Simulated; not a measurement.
An input (plane waves, PAW) for MoSe2 that has something wrong with it:

```yaml
crystal:
  lattice:
    - [3.321445417643, 0.0, 0.0]
    - [-1.660722708822, 2.876456108963, 0.0]
    - [0.0, 0.0, 13.6998754178]
  atoms:
    - { symbol: Mo, position: [0.3333333333333, 0.6666666666667, 0.25], spin: 2.0 }
    - { symbol: Mo, position: [0.6666666666667, 0.3333333333333, 0.75], spin: 2.0 }
    - { symbol: Se, position: [0.3333333333333, 0.6666666666667, 0.6292975942] }
    - { symbol: Se, position: [0.6666666666667, 0.3333333333333, 0.1292975942] }
    - { symbol: Se, position: [0.3333333333333, 0.6666666666667, 0.8707024058] }
    - { symbol: Se, position: [0.6666666666667, 0.3333333333333, 0.3707024058] }
basis:
  ecutwfc: 500
  ecutrho_ratio: 4
kpoints:
  mp_grid: { grid: [8, 8, 2] }
hamiltonian:
  xc: r2scan
scf:
  occupations: { method: gaussian, width: 0.05 }
  max_iter: 2
output:
  forces: true
  stress: true
magnetization:
  spin_polarized: true
```

Launched as:
```sh
dft run input.yaml --threads 4 --pin off --max-ram 7168MiB --backend cpu --events-out ev --progress --plain --runs-dir out
```

What is wrong with it?

Too few SCF iterations. Against the sound input: scf.max_iter: 2.

What the program printed:

SCF trace (energy estimate counted from the last row):
```tsv
iteration	ΔE (eV)	density residual (eV)	M (μB)
1	-1.678	7.91e0	0.317
2	0.000	2.63e0	0.056
```

```
Error: did not converge after 2 iterations: dr2 = 2.63e0 (threshold 1.00e-7), under the density mixer `broyden`, which `scf.mixing.algorithm: auto` chose by the deck's other keys (type `scf.mixing.algorithm: broyden` to keep it); raise `scf.max_iter`, which need not help a stalled SCF, or adjust the mixing (`scf.mixing`) or, under a smearing, its width (`scf.occupations.width`, in either direction: another width is another result); this SCF holds its density and magnetisation to the symmetry operations that it keeps, and cannot end on a state that breaks one of them: if the state sought breaks one, re-run with `crystal.symmetry.detect: false`, without `crystal.symmetry.time_reversal: true`, on a non-collinear deck whose state breaks time reversal, with `crystal.symmetry.time_reversal: false` beside it (there exact exchange or a DFT+U term alone can polarise the run; a magnetic state wants …
```

The run ended without convergence. Run time: 3.6 s on 4 threads of Arm Neoverse V2, on a shared host, peak memory 0.85 GiB. The run before the change (r²SCAN, 500 eV, 8×8×2 mesh) gave:

```tsv
run	P (GPa)	gap on the mesh (eV)	cell moment (μB)	largest force component (eV/Å)
sound	-0.1	1.29	0.00	0.002
```

The two runs also differ in their start: the sound one had the moments 0.05, 0.05, 0.00, 0.00, 0.00, 0.00 μB typed, and went on from the state of an earlier run.

The chain of runs began from a cell as deposited in COD, expanded in volume. Of that entry: the entry's cell lengths or inner coordinates differ somewhat from later room-temperature determinations.

Of that run: Semilocal functionals underestimate band gaps, commonly by a third or more. The structure is built of weakly bound layers, and this functional has no dispersion term, so their spacing and all that hangs on it (volume, the soft elastic constants, low modes, dielectric constants) are poorly given.
